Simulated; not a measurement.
Runs of the program on Y. The structure is hexagonal, space group P6_3/mmc (No. 194). Conventional cell: a = 3.647 Å, b = 3.647 Å, c = 5.731 Å, α = 90.00°, β = 90.00°, γ = 120.00°. Y (site symmetry -6m2) has 12 Y at 3.56 to 3.65 Å as nearest neighbours.

```tsv
level	pressure (GPa)
PBEsol	-2.0
PBE	(a)
r2SCAN	0.7
LDA	-3.8
```

Alike in all rows: task band structure; potentials or basis all-electron LAPW, scalar-relativistic; no spin polarisation; cell as given; k mesh 8 × 8 × 5; cutoff (eV) 133; smearing fermi-dirac 0.05 eV; basis error allowed 0.001 eV/atom.

**Question.** Estimate the missing entries.

**Answer.** (a) -0.1.

Run times: 4 timed runs behind this (inputs of 2 atoms) took 7.2 to 9 s of wall time each, on one thread of Arm Neoverse V2. The hosts were shared with other jobs. The program was a development build.
